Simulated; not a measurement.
## Al₂O₃: one atom moved along a line

All numbers below come from an electronic-structure code, DFT LDA, scalar-relativistic, plane waves, PAW. Settings: plane waves to 420 eV, k-mesh 6×4×8 (Γ-centred), Gaussian smearing 0.05 eV. No spin polarisation. Energies are free energies at this smearing, counted from the undisturbed cell; pressure is positive in compression.

Reference structure (relaxed at this level; this form isn't the usual structure):

```xyz
10
Lattice="4.5926 0.0000 0.0000 0.0000 9.5731 0.0000 0.0000 0.0000 2.9746" Properties=species:S:1:pos:R:3 pbc="T T T"
Al    1.9008    3.1687    1.4873
Al    2.6918    6.4044    1.4873
Al    4.1971    1.6179    0.0000
Al    0.3955    7.9553    0.0000
O     3.3597    2.1318    1.4873
O     0.0000    0.0000    0.0000
O     3.5291    6.9184    0.0000
O     1.0634    2.6548    0.0000
O     1.2329    7.4413    1.4873
O     2.2963    4.7866    1.4873
```

Atom 6 (O) is moved by x along the Cartesian unit vector (1.000, 0.000, 0.000); the cell and all other atoms stay fixed.

```
  x (Å)  ΔE (meV/cell) force along x on the moved atoms (eV/Å) pressure (GPa) gap on the mesh (eV)
-0.2000          113.9                                     1.13            -0.2                  3.39
-0.1200           41.4                                     0.69            -0.1                  3.45
-0.0400            4.6                                     0.23             0.0                  3.47
 0.0000            0.0                                     0.00             0.0                  3.47
 0.0600           10.4                                    -0.35             0.0                     ?
 0.0800           18.4                                    -0.46            -0.1                  3.46
 0.1000           28.8                                    -0.57            -0.1                  3.45
 0.1400           56.2                                    -0.80            -0.1                  3.43
 0.1600           73.3                                        ?            -0.1                     ?
 0.1800           92.5                                        ?               ?                  3.41
```

By symmetry 0.2000 repeats -0.2000, -0.1600 repeats 0.1600, 0.1200 repeats -0.1200, -0.0800 repeats 0.0800, 0.0400 repeats -0.0400 in energy, with the opposite slope along the path.

Problem. Give the withheld values.

Solution. gap on the mesh (eV) at x (Å) = 0.0600: 3.47; force along x on the moved atoms (eV/Å) at x (Å) = 0.1600: -0.91; gap on the mesh (eV) at x (Å) = 0.1600: 3.42; force along x on the moved atoms (eV/Å) at x (Å) = 0.1800: -1.02; pressure (GPa) at x (Å) = 0.1800: -0.2.

Cost: 10 of the runs behind this (LDA single point; inputs of 10 atoms) needed 2 to 4.8 s of wall time each (median 3.8 s), on 2 threads of AMD EPYC 9R45 (Zen 5). Launch command: `dft run input.yaml --threads 2 --pin off --max-ram 5120MiB --backend cpu --events-out ev --progress --plain --runs-dir out`. The hosts were shared, and the program was a development build.
